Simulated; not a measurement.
Crystal: LiAg.

```
CELL_PARAMETERS angstrom
3.16800 0.00000 0.00000
0.00000 3.16800 0.00000
0.00000 0.00000 3.16800
ATOMIC_POSITIONS crystal
Ag 0.50000 0.50000 0.50000
Li 0.00000 0.00000 0.00000
```

Base run:

| Quantity | Value |
| --- | --- |
| Program | unnamed code |
| Functional | PBE |
| Potentials or basis | all-electron LAPW, scalar-relativistic |
| Cutoff | 194 eV (chosen from the basis error) |
| Basis error allowed | 0.001 eV/atom |
| k mesh | 8 × 8 × 8 |
| Occupations | fermi-dirac, width 0.05 eV |
| Spin | no spin polarisation |
| Hubbard terms | Ag d U = 3 eV |

Its results: band gap on the k mesh none (metal or under the smearing width); pressure 0.9 GPa.

**Question.** The run is repeated on the same cell with these changes: hubbard terms from Ag d U = 3 eV to Ag d U = 6 eV. What comes out?

**Answer.** Band gap on the k mesh none (metal or under the smearing width); pressure 1.4 GPa.

Caveats: U is the effective U less J, on atomic orbitals that reach past the spheres; U without spin polarisation on a metal has little footing; the U is typed as a test and isn't derived for this compound.

Of two timed runs behind this (PBE+U single point; inputs of 2 atoms), the shorter took 5.8 s of wall time and the longer 6.1 s, on one thread of Arm Neoverse V1. The hosts were shared with other jobs. The program was a development build.
